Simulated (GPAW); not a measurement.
Runs of GPAW 26.7.0 on SnSe2. It takes space group P-3m1 (No. 164, trigonal). Conventional cell: a = 3.811 Å, b = 3.811 Å, c = 6.136 Å, α = 90.00°, β = 90.00°, γ = 120.00°. Around Sn (site symmetry -3m) lie 6 Se at 2.68 Å. Se (site symmetry 3m) has 3 Sn at 2.68 Å as nearest neighbours. 

```csv
task,level,potentials or basis,spin,cell,k mesh,ranks,band path,band points,optimizer,fmax,mesh quality,gap on the mesh (eV),pressure (GPa),relaxed volume (Å³/atom),largest force (eV/Å)
band structure,LDA,"the program's PAW data sets (release 1.2.1) made for this functional, pw","non-collinear, zero start, SOC",as given,4 × 4 × 2,4,"GMKGALHA,LM,KH",100,-,-,coarse,0.70,-,-,0.41
relaxation of cell and atoms,RPBE,"the program's PAW data sets (release 1.2.1) made for this functional, pw",off,relaxed,6 × 6 × 3,-,-,-,BFGS,0.02 eV/Å,not flagged,0.87,0.0,35.97,0.01
relaxation of cell and atoms,OLYP+D3,"PAW data sets generated in the run's folder for this functional, pw",off,relaxed,6 × 6 × 3,-,-,-,FIRE,0.01 eV/Å,not flagged,0.94,0.0,26.15,-
relaxation of cell and atoms,RPBE+D4,"the program's PAW data sets (release 1.2.1) made for this functional, pw",off,relaxed,6 × 6 × 3,-,-,-,BFGS,0.02 eV/Å,not flagged,(b),0.1,24.92,0.01
relaxation of cell and atoms,revPBE,"the program's PAW data sets (release 1.2.1) made for this functional, pw",off,relaxed,6 × 6 × 3,-,-,-,LBFGS,0.02 eV/Å,not flagged,(a),0.0,37.86,0.01
```

Alike in all rows: cutoff (eV) 600; smearing fermi-dirac 0.05 eV.

Q: Fill in the values left out.

A: (a) 0.86; (b) 0.59.

Caveats: some runs use coarse meshes; the real-space grid changes only in steps as the cell moves (some runs); spin-orbit coupling is left out, which moves the levels of the heavy elements (some runs); an odd mesh through Γ misses points on the zone boundary, where band edges often lie (some runs); the volume moved by over 15 % at a fixed basis, so the end points are rough (some runs); this functional lacks dispersion, which binds the layers, so the pressure and a relaxed spacing across them are unreliable, and here the layers came unbound (some runs); this program's spin-orbit splittings come out too wide for heavy elements (some runs); the mesh misses the band edges, which the band path finds closer together (some runs).

A k mesh can miss the band edges, and rows without SOC leave out spin-orbit coupling on Se, Sn.

Runs at the PBE level aren't shown here.

Wall times with 3 atoms in the input: OLYP+D3 cell relaxation, 4.3 min on one thread; revPBE cell relaxation, 5.7 min on one thread; RPBE+D4 cell relaxation, 5.8 min on one thread; LDA band structure with spin-orbit coupling, 6.6 min on 4 MPI ranks; RPBE cell relaxation, 7.3 min on one thread. They ran on various AMD EPYC and Arm Neoverse processors. Each time covers all that its run computed. The hosts were shared, so the times are rough.
